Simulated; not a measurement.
Input deck for the program, then the block of the output on the nuclei.

The cell is a Materials Project structure (computed, not necessarily an observed phase).

```yaml
crystal:
  lattice:
    - [0.0, 5.3353644849, 5.3353644849]
    - [5.3353644849, 0.0, 5.3353644849]
    - [5.3353644849, 5.3353644849, 0.0]
  atoms:
    - { symbol: Mg, position: [0.0, 0.0, 0.0] }
    - { symbol: Mg, position: [0.25, 0.25, 0.25] }
    - { symbol: Sc, position: [0.625, 0.625, 0.625] }
    - { symbol: Sc, position: [0.625, 0.625, 0.125] }
    - { symbol: Sc, position: [0.625, 0.125, 0.625] }
    - { symbol: Sc, position: [0.125, 0.625, 0.625] }
    - { symbol: S, position: [0.85204709, 0.38265097, 0.38265097] }
    - { symbol: S, position: [0.86734903, 0.86734903, 0.86734903] }
    - { symbol: S, position: [0.39795291, 0.86734903, 0.86734903] }
    - { symbol: S, position: [0.38265097, 0.38265097, 0.85204709] }
    - { symbol: S, position: [0.38265097, 0.38265097, 0.38265097] }
    - { symbol: S, position: [0.86734903, 0.39795291, 0.86734903] }
    - { symbol: S, position: [0.86734903, 0.86734903, 0.39795291] }
    - { symbol: S, position: [0.38265097, 0.85204709, 0.38265097] }
kpoints:
  mp_grid: { grid: [5, 5, 5] }
scf:
  occupations: { method: fermi_dirac, width: 0.02 }
hamiltonian:
  xc: r2scan
  pseudopotentials: { kind: paw }
output:
  forces: true
  stress: true
  populations: true
  efg:
    quadrupole_moments_barn: { Mg: 0.1994, Sc: -0.22, S: -0.0694 }
    contact_densities: true
```

```sh
dft run input.yaml --threads 1 --pin off --max-ram 2560MiB --backend cpu --events-out ev --progress --plain --runs-dir out
```

Of the output, the block on the nuclei alone is shown; the set-up, the SCF iterations, energies, forces and stress are cut. One atom of each set with nearly equal values is shown.

```
--- PAW observables at the nuclei: V_zz in 10²¹ V/m², potentials from the cell's mean, atoms counted from 1 ---
  atom   1  Mg V_zz =    -0.000000   η = 0.0000   by run symmetry: forbidden   C_q = -0.0000 MHz
            electrostatic potential = -1101.325365 V   contact ρ = 7782.975685 e/Å³
  atom   3  Sc V_zz =    +0.040514   η = 0.0000   by run symmetry: allowed   C_q = -0.2155 MHz
            electrostatic potential = -2364.533706 V   contact ρ = 48501.445171 e/Å³
  atom   7  S  V_zz =    +1.683400   η = 0.0000   by run symmetry: allowed   C_q = -2.8249 MHz
            electrostatic potential = -1632.457753 V   contact ρ = 19734.581967 e/Å³
```

Hardware: 1 thread of Arm Neoverse V2 (aarch64; 8 cores open to the job, memory cap 2.5 GiB, no GPU), a shared host with a load of 0.2 a core. Wall time 35 s, CPU time 35 s, peak memory 1.6 GiB.
